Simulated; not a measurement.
All cells below were computed with PBE (plane-wave PAW, no spin polarisation, atoms fixed as given).

Task: Which of them gave these results: gap on the mesh 5.90 eV, pressure -1.9 GPa, largest force 0.00 eV/Å, largest positive Bader charge +0.91 e?
A.
KCuBr3 (420 eV, 5×5×5 mesh on the cell that ran, as a rule the primitive one, fermi-dirac 0.1 eV)
Space group P6_3/mmc (No. 194). a = 7.591 Å, b = 7.591 Å, c = 6.496 Å, α = 90.00°, β = 90.00°, γ = 120.00°
| atom | site | symmetry | x | y | z |
| --- | --- | --- | --- | --- | --- |
| Cu | 2a | -3m. | 0.0000 | 0.0000 | 0.5000 |
| Br | 6h | mm2 | 0.1530 | 0.3060 | 0.7500 |
| K | 2c | -6m2 | 0.3333 | 0.6667 | 0.2500 |
B.
PdCl2 (420 eV, 7×8×3 mesh on the cell that ran, as a rule the primitive one, fermi-dirac 0.0541 eV)
```
Pd Cl
1.0
     3.77222    0.00000    0.00000
     0.00000    3.30688    0.00000
     0.00000    0.00000   10.89093
Pd Cl
2 4
Direct
  0.00000 0.50000 0.00000
  0.50000 0.00000 0.50000
  0.17300 0.00000 0.13200
  0.32700 0.50000 0.63200
  0.67300 0.50000 0.36800
  0.82700 0.00000 0.86800
```
C.
LiCl (420 eV, 8×8×8 mesh on the cell that ran, as a rule the primitive one, methfessel-paxton 0.033 eV)
```
Li Cl
1.0
     0.00000    2.63400    2.63400
     2.63400    0.00000    2.63400
     2.63400    2.63400    0.00000
Li Cl
1 1
Direct
  0.00000 0.00000 0.00000
  0.50000 0.50000 0.50000
```

Result: C. The others gave PdCl2: gap 0.82 eV, 4.9 GPa; KCuBr3: no gap, -0.4 GPa.

Origins: PdCl2, a database entry at a rescaled volume; LiCl, a known structure type with other elements, at an estimated volume; KCuBr3, a known structure type with other elements, at an estimated volume. Caveats for one or more cells: many states at the Fermi level without spin polarisation, so a magnetic state may lie lower.

Time and hardware: 3 timed runs behind this (inputs of 2 to 10 atoms) needed 8 s to 1.8 min of wall time each, on one thread (processor not recorded). The program was a development build.
